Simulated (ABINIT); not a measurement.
# TiRh (Pm-3m) in ABINIT: further runs

One crystal, TiRh, is run at these levels: PBE; tasks: relaxation of cell and atoms, single point.

Everything below comes from runs of ABINIT 10.8.3 (patched build). Logs are shortened: lines on timing, memory, paths and dates and some standing lists are left out, and cuts for length are marked. The log counts tension as positive stress, the text compression.

## (1) The crystal as given

The structure is cubic, space group Pm-3m (No. 221). The conventional cell has a = 3.115 Å, b = 3.115 Å, c = 3.115 Å, α = 90.00°, β = 90.00°, γ = 90.00°. Rh (site symmetry m-3m) has 8 Ti at 2.70 Å as nearest neighbours. Ti (site symmetry m-3m) has 8 Rh at 2.70 Å as nearest neighbours.

The cell comes from a database or a generator and needn't be the stable form of this composition.

## (2) Relaxation of cell and atoms, PBE

The input, run.abi:

```
# Pseudopotentials
pp_dirpath "./"
pseudos "Rh.GGA_PBE-JTH.xml, Ti.GGA_PBE-JTH.xml"

# Structure
acell 3*1.0 Angstrom
rprim
     3.1152020000     0.0000000000     0.0000000000
     0.0000000000     3.1152020000     0.0000000000
     0.0000000000     0.0000000000     3.1152020000
ntypat 2
znucl 45 22
natom 2
typat 1 2
chkprim 0
chksymtnons 0
tolsym 1.0e-6
xred
            0.0            0.0            0.0
            1/2            1/2            1/2

# Plane-wave basis
ecut 435.382180 eV
pawecutdg 32.0
pawxcdev 0
ecutsm 0.5

# k points
kptopt 1
ngkpt 7 7 7
nshiftk 1
shiftk 0.0 0.0 0.0

# Exchange and correlation
ixc 11

# Bands and occupations
nband 19
occopt 3
tsmear 0.05 eV

# SCF cycle
nstep 80
tolvrs 1.0e-10

# Output
iomode 3
prteig 0
prtebands 0
prtwf 0
prtden 0

# Relaxation
ionmov 2
optcell 2
ntime 50
tolmxf 2.0e-5
dilatmx 1.08
```

Potentials or basis: JTH PAW PBE v2.0.

Started as:

```
> abinit run.abi > log 2>&1
```

run.abo:

```text
.Version 10.8.3 of ABINIT
 Symmetries : space group Pm -3 m (#221); Bravais cP (primitive cubic)
================================================================================
 Values of the parameters that define the memory need of the present run
     intxc =       0    ionmov =       2      iscf =      17    lmnmax =      18
     lnmax =       6     mgfft =      24  mpssoang =       3    mqgrid =    3001
     natom =       2  nloc_mem =       2    nspden =       1   nspinor =       1
    nsppol =       1      nsym =      48    n1xccc =       1    ntypat =       2
    occopt =       3   xclevel =       2
       mpw =         808          nfft =       13824          nkpt =          20
 PAW method is used; the additional fine FFT grid is defined by:
   mgfftf=        36    nfftf =     46656
================================================================================
================================================================================

--------------------------------------------------------------------------------
------------- Echo of variables that govern the present computation ------------
--------------------------------------------------------------------------------
 -outvars: echo values of preprocessed input variables --------
            acell      1.8897261259E+00  1.8897261259E+00  1.8897261259E+00 Bohr
              amu      1.02905500E+02  4.78800000E+01
          chkprim           0
      chksymtnons           0
          dilatmx      1.08000000E+00
             ecut      1.60000000E+01 Hartree
           ecutsm      5.00000000E-01 Hartree
           ionmov           2
              ixc          11
         kptrlatt        7    0    0      0    7    0      0    0    7
          kptrlen      4.12081502E+01
            natom           2
            nband          19
            ngfft          24      24      24
          ngfftdg          36      36      36
             nkpt          20
            nstep          80
             nsym          48
            ntime          50
           ntypat           2
           occopt           3
          optcell           2
        pawecutdg      3.20000000E+01 Hartree
         pawxcdev           0
           prtden           0
        prtebands           0
           prteig           0
            prtwf           0
            rprim      3.1152020000E+00  0.0000000000E+00  0.0000000000E+00
                       0.0000000000E+00  3.1152020000E+00  0.0000000000E+00
                       0.0000000000E+00  0.0000000000E+00  3.1152020000E+00
          spgroup         221
           tolmxf      2.00000000E-05
           tolsym      1.00000000E-06
           tolvrs      1.00000000E-10
           tsmear      1.83746611E-03 Hartree
            typat      1  2
           useylm           1
           xangst      0.0000000000E+00  0.0000000000E+00  0.0000000000E+00
                       1.5576010000E+00  1.5576010000E+00  1.5576010000E+00
            xcart      0.0000000000E+00  0.0000000000E+00  0.0000000000E+00
                       2.9434393034E+00  2.9434393034E+00  2.9434393034E+00
             xred      0.0000000000E+00  0.0000000000E+00  0.0000000000E+00
                       5.0000000000E-01  5.0000000000E-01  5.0000000000E-01
            znucl       45.00000   22.00000

================================================================================

 chkinp: Checking input parameters for consistency.

================================================================================
== DATASET  1 ==================================================================

--- !DatasetInfo
iteration_state: {dtset: 1, }
dimensions: {natom: 2, nkpt: 20, mband: 19, nsppol: 1, nspinor: 1, nspden: 1, mpw: 808, }
cutoff_energies: {ecut:  16.0, pawecutdg:  32.0, }
electrons: {nelect:   2.90000000E+01, charge:   0.00000000E+00, occopt:   3.00000000E+00, tsmear:   1.83746611E-03, }
meta: {optdriver: 0, ionmov: 2, optcell: 2, iscf: 17, paral_kgb: 0, }
...

 Exchange-correlation functional for the present dataset will be:
  GGA: Perdew-Burke-Ernzerhof functional - ixc=11
  J.P.Perdew, K.Burke, M.Ernzerhof, PRL 77, 3865 (1996)

 Real(R)+Recip(G) space primitive vectors, cartesian coordinates (Bohr,Bohr^-1):
 R(1)=  5.8868786  0.0000000  0.0000000  G(1)=  0.1698693  0.0000000  0.0000000
 R(2)=  0.0000000  5.8868786  0.0000000  G(2)=  0.0000000  0.1698693  0.0000000
 R(3)=  0.0000000  0.0000000  5.8868786  G(3)=  0.0000000  0.0000000  0.1698693
 Unit cell volume ucvol=  2.0401178E+02 bohr^3
 Angles (23,13,12)=  9.00000000E+01  9.00000000E+01  9.00000000E+01 degrees

 Coarse grid specifications (used for wave-functions):

 getcut: wavevector=  0.0000  0.0000  0.0000  ngfft=  24  24  24
         ecut(hartree)=     18.662   => boxcut(ratio)=   2.09642

 Fine grid specifications (used for densities):

 getcut: wavevector=  0.0000  0.0000  0.0000  ngfft=  36  36  36
         ecut(hartree)=     37.325   => boxcut(ratio)=   2.22358

 getcut : COMMENT -
  Note that boxcut > 2.2 ; recall that boxcut=Gcut(box)/Gcut(sphere) = 2
[... 232 lines left out ...]
  1.62935706122247E-05  0.00000000000000E+00  0.00000000000000E+00
  0.00000000000000E+00  1.62935706122247E-05  0.00000000000000E+00
  0.00000000000000E+00  0.00000000000000E+00  1.62935706122733E-05
 Total energy (etotal) [Ha]= -1.70122548552792E+02

 Difference of energy with previous step (new-old):
           Absolute (Ha)=-1.84076E-05
           Relative     =-1.08202E-07

--- Iteration: ( 3/50) Internal Cycle: (1/1)
--------------------------------------------------------------------------------

---SELF-CONSISTENT-FIELD CONVERGENCE--------------------------------------------
[... 76 lines left out ...]
 Real space primitive translations (rprimd) [bohr]
  5.87520576356576E+00  0.00000000000000E+00  0.00000000000000E+00
  0.00000000000000E+00  5.87520576356576E+00  0.00000000000000E+00
  0.00000000000000E+00  0.00000000000000E+00  5.87520576356576E+00
 Unitary Cell Volume (ucvol) [Bohr^3]=  2.02800603795451E+02
 Angles (23,13,12)= [degrees]
  9.00000000000000E+01  9.00000000000000E+01  9.00000000000000E+01
 Lengths [Bohr]
  5.87520576356576E+00  5.87520576356576E+00  5.87520576356576E+00
 Stress tensor in cartesian coordinates (strten) [Ha/bohr^3]
 -5.88378471916284E-08  0.00000000000000E+00  0.00000000000000E+00
  0.00000000000000E+00 -5.88378472263229E-08  0.00000000000000E+00
  0.00000000000000E+00  0.00000000000000E+00 -5.88378471916284E-08
 Total energy (etotal) [Ha]= -1.70122552646360E+02

 Difference of energy with previous step (new-old):
           Absolute (Ha)=-4.09357E-06
           Relative     =-2.40625E-08

 At Broyd/MD step   3, gradients are converged :
  max grad (force/stress) = 5.8838E-06 < tolmxf= 2.0000E-05 ha/bohr (free atoms)

================================================================================

 ----iterations are completed or convergence reached----

 Mean square residual over all n,k,spin=   11.092E-12; max=  24.598E-10
 reduced coordinates (array xred) for    2 atoms
       0.000000000000      0.000000000000      0.000000000000
       0.500000000000      0.500000000000      0.500000000000
 rms dE/dt=  0.0000E+00; max dE/dt=  0.0000E+00; dE/dt below (all hartree)
    1       0.000000000000      0.000000000000      0.000000000000
    2       0.000000000000      0.000000000000      0.000000000000

 cartesian coordinates (angstrom) at end:
    1      0.00000000000000     0.00000000000000     0.00000000000000
    2      1.55451249866788     1.55451249866788     1.55451249866788

 cartesian forces (hartree/bohr) at end:
    1     -0.00000000000000    -0.00000000000000    -0.00000000000000
    2     -0.00000000000000    -0.00000000000000    -0.00000000000000
 frms,max,avg= 0.0000000E+00 0.0000000E+00   0.000E+00  0.000E+00  0.000E+00 h/b

 cartesian forces (eV/Angstrom) at end:
    1     -0.00000000000000    -0.00000000000000    -0.00000000000000
    2     -0.00000000000000    -0.00000000000000    -0.00000000000000
 frms,max,avg= 0.0000000E+00 0.0000000E+00   0.000E+00  0.000E+00  0.000E+00 e/A
 length scales=  5.875205763566  5.875205763566  5.875205763566 bohr
              =  3.109024997336  3.109024997336  3.109024997336 angstroms
 Fermi (or HOMO) energy (hartree) =   0.45921   Average Vxc (hartree)=  -0.45000
 Eigenvalues (hartree) for nkpt=  20  k points:
 kpt#   1, nband= 19, wtk=  0.00292, kpt=  0.0000  0.0000  0.0000 (reduced coord)
  -2.44310   -1.65617   -1.26232   -1.26232   -1.26232   -0.77952   -0.77952   -0.77952
   0.18137    0.26706    0.26706    0.37086    0.37086    0.37086    0.48686    0.48686
   0.54840    0.54840    0.54840
      occupation numbers for kpt#   1
   2.00000    2.00000    2.00000    2.00000    2.00000    2.00000    2.00000    2.00000
   2.00000    2.00000    2.00000    2.00000    2.00000    2.00000    0.00000    0.00000
   0.00000    0.00000    0.00000
 prteigrs : prtvol=0 or 1, do not print more k-points.

--- !EnergyTerms
iteration_state     : {dtset: 1, itime: 3, icycle: 1, }
comment             : Components of total free energy in Hartree
kinetic             :  2.28049560180405E+01
hartree             :  3.19126038511746E+01
xc                  : -8.37513908759163E+00
Ewald energy        : -1.32398740315977E+02
psp_core            :  6.79443036067424E+00
local_psp           : -1.11262281407638E+02
PAW spherical_terms :  2.04029015731552E+01
internal            : -1.70121269008162E+02
'-kT*entropy'       : -1.28269638378632E-03
total_energy        : -1.70122551704546E+02
total_energy_eV     : -4.62927046358427E+03
...

--- !EnergyTermsDC
iteration_state     : {dtset: 1, itime: 3, icycle: 1, }
comment             : '"Double-counting" decomposition of free energy'
band_energy         : -1.60513208523807E+01
Ewald energy        : -1.32398740315977E+02
psp_core            :  6.79443036067424E+00
xc_dc               : -2.99688838237968E+01
PAW spherical_terms :  1.50324468150415E+00
internal            : -1.70121269949976E+02
'-kT*entropy'       : -1.28269638378632E-03
total_energy_dc     : -1.70122552646360E+02
total_energy_dc_eV  : -4.62927048921234E+03
...

--- !EnergyTermsWithPAWCore
iteration_state     : {dtset: 1, itime: 3, icycle: 1, }
comment             : 'Components of total free energy, including PAW core contributions'
Total energy        : -5.63824521920477E+03
Total energy DC     : -5.63824522014658E+03
Total energy (eV)   : -1.53424468409337E+05
Total energy DC (eV): -1.53424468434965E+05
...

 Cartesian components of stress tensor (hartree/bohr^3)
  sigma(1 1)= -5.88378472E-08  sigma(3 2)=  0.00000000E+00
  sigma(2 2)= -5.88378472E-08  sigma(3 1)=  0.00000000E+00
  sigma(3 3)= -5.88378472E-08  sigma(2 1)=  0.00000000E+00

-Cartesian components of stress tensor (GPa)         [Pressure=  1.7311E-03 GPa]
- sigma(1 1)= -1.73106923E-03  sigma(3 2)=  0.00000000E+00
- sigma(2 2)= -1.73106923E-03  sigma(3 1)=  0.00000000E+00
- sigma(3 3)= -1.73106923E-03  sigma(2 1)=  0.00000000E+00

== END DATASET(S) ==============================================================
================================================================================

 -outvars: echo values of variables after computation  --------
            acell      5.8752057636E+00  5.8752057636E+00  5.8752057636E+00 Bohr
           etotal     -1.7012255265E+02
            fcart     -0.0000000000E+00 -0.0000000000E+00 -0.0000000000E+00
                      -0.0000000000E+00 -0.0000000000E+00 -0.0000000000E+00
           strten     -5.8837847192E-08 -5.8837847226E-08 -5.8837847192E-08
                       0.0000000000E+00  0.0000000000E+00  0.0000000000E+00
           xangst      0.0000000000E+00  0.0000000000E+00  0.0000000000E+00
                       1.5545124987E+00  1.5545124987E+00  1.5545124987E+00
             xred      0.0000000000E+00  0.0000000000E+00  0.0000000000E+00
                       5.0000000000E-01  5.0000000000E-01  5.0000000000E-01
 Calculation completed.
```

Wall time 43 s (1 thread of AMD EPYC 7R43 (Zen 3), shared host); peak memory 0.11 GiB.

Results:

```
Free energy                            : -4629.2705 eV
Relaxed volume                         : 15.03 Å³/atom
Relaxed cell                           : a = 3.109 Å, b = 3.109 Å, c = 3.109 Å, α = 90.00°, β = 90.00°, γ = 90.00°
Space group after relaxing (to 0.05 Å) : Pm-3m (No. 221)
Energy gained by relaxing              : 0.3 meV/atom
Ionic steps                            : 3
Pressure after relaxing                : 0.0 GPa
Band gap on the k mesh                 : none (metal or under the smearing width)
```

The path:
```tsv
step	energy change (eV)	largest force (eV/Å)	pressure (GPa)	volume (Å³)
1	0.0000	0.0000	-1.10	30.23
2	-0.0005	0.0000	-0.48	30.13
3	-0.0006	0.0000	0.00	30.05
```

Final structure:
```
Rh Ti
1.0
     3.10902    0.00000    0.00000
     0.00000    3.10902    0.00000
     0.00000    0.00000    3.10902
Rh Ti
1 1
Cartesian
  0.0000 0.0000 0.0000
  1.5545 1.5545 1.5545
```

## (3) Single point, PBE (cell relaxed)

The input, run.abi:

```
# Pseudopotentials
pp_dirpath "./"
pseudos "Rh.GGA_PBE-JTH.xml, Ti.GGA_PBE-JTH.xml"

# Structure
acell 5.8752057646 5.8752057646 5.8752057646
rprim
     1.0000000000     0.0000000000     0.0000000000
     0.0000000000     1.0000000000     0.0000000000
     0.0000000000     0.0000000000     1.0000000000
ntypat 2
znucl 45 22
natom 2
typat 1 2
xred
     0.0000000000     0.0000000000     0.0000000000
     0.5000000000     0.5000000000     0.5000000000
chkprim 0
chksymtnons 0
tolsym 1.0e-6

# Plane-wave basis
ecut 435.382180 eV
pawecutdg 32.0
pawxcdev 0

# k points
kptopt 1
ngkpt 7 7 7
nshiftk 1
shiftk 0.0 0.0 0.0

# Exchange and correlation
ixc 11

# Bands and occupations
nband 19
occopt 3
tsmear 0.00183747

# SCF cycle
nstep 100
tolvrs 1.0e-9

# Output
iomode 3
prtwf 0
prtden 0
prteig 0
prtebands 0
enunit 1
```

Potentials or basis: JTH PAW PBE v2.0.

Started as:

```
> abinit run.abi > log 2>&1
```

It took 22 s on 1 thread of AMD EPYC 7R43 (Zen 3), shared host; peak memory 0.09 GiB.

It converged, with:

| Quantity | Value |
| --- | --- |
| Free energy | -4629.2711 eV |
| Pressure | -0.2 GPa |
| Band gap on the k mesh | none (metal or under the smearing width) |
| Valence electrons inside the program's atomic spheres | Rh 14.92; Ti 10.17 |

Levels at points of the mesh, in eV from the Fermi level:
| k point | band 12 | band 13 | band 14 | band 15 | band 16 | band 17 |
| --- | --- | --- | --- | --- | --- | --- |
| (0.00, 0.00, 0.00) | -2.40 | -2.40 | -2.40 | 0.75 | 0.75 | 2.43 |
